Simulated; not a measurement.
## CrSBr under changes of volume

One of the cells (23.554 Å³/atom); the others are scaled copies at fixed shape and fractional positions:

```
Br Cr S
1.0
     3.54046    0.00000    0.00000
     0.00000    4.75547    0.00000
     0.00000    0.00000    8.39404
Br Cr S
2 2 2
Direct
  0.50000 0.50000 0.33404
  0.00000 0.00000 0.66596
  0.00000 0.50000 0.12126
  0.50000 0.00000 0.87874
  0.00000 0.00000 0.07050
  0.50000 0.50000 0.92950
```

The cell is a database's computed one.

```yaml
Program: an electronic-structure code
Functional: PBEsol
Potentials_or_basis: all-electron LAPW, scalar-relativistic
Cutoff: 258 eV (chosen from the basis error)
Basis_error_allowed: 0.002 eV/atom
k_mesh: 8 × 6 × 3
Occupations: fermi-dirac, width 0.05 eV
Spin: collinear spin, ferromagnetic start
Starting_moments: "[0.0, 0.0, 3.0, 3.0, 0.0, 0.0] μB"
```

| volume (Å³/atom) | energy over the lowest point (meV/atom) | pressure (GPa) | gap on the mesh (eV) | largest force (eV/Å) |
| --- | --- | --- | --- | --- |
| 22.141 | ? | ? | ? | ? |
| 22.612 | 0.00 | -0.2 | 0.35 | 0.101 |
| 23.083 | 2.76 | -1.6 | 0.33 | 0.225 |
| 23.554 | 9.45 | -2.9 | 0.32 | 0.340 |
| 24.026 | 19.65 | -4.0 | 0.30 | 0.446 |
| 24.497 | 32.99 | -5.0 | 0.28 | 0.555 |
| 24.968 | 49.09 | -5.9 | 0.26 | 0.681 |

**Question.** What does the run at 22.141 Å³/atom give?

**Answer.** Energy over the lowest point 1.66 meV/atom; pressure 1.4 GPa; gap on the mesh 0.37 eV; largest force 0.262 eV/Å.

Worked out: A Birch-Murnaghan fit of order 3 (a polynomial in V^(-2/3)) to the other rows has its minimum at 22.54 Å³/atom, just outside them, with B0 = V·E''(V) = 73 GPa and B' = 4.5 at fixed shape and positions, which overstates the stiffness. It gives 1.64 meV/atom at 22.141 Å³/atom, against the run's 1.66, and -dE/dV = 1.4 GPa, against 1.4. A straight line through the other rows of the gap, of slope -0.893 eV per unit of ln V (its deformation potential), extrapolates to 0.37 eV, against the run's 0.37.

Energies are extrapolated to zero smearing.

Caveats: an odd mesh through Γ misses points on the zone boundary, where band edges often lie; only a ferromagnetic start was run, and an antiferromagnetic order may lie lower in energy. Spin-orbit coupling on Br is left out.

Timing: 7 timed runs behind this (PBEsol single point; inputs of 6 atoms) took 52 to 70 s of wall time each (median 61 s), on 4 threads of AMD EPYC 7R13 (Zen 3). Launch command: `dft run input.yaml --threads 4 --pin off --max-ram 14336MiB --backend cpu --events-out ev --progress --plain --runs-dir out`. The hosts were shared, so the times are rough. The program was a development build.
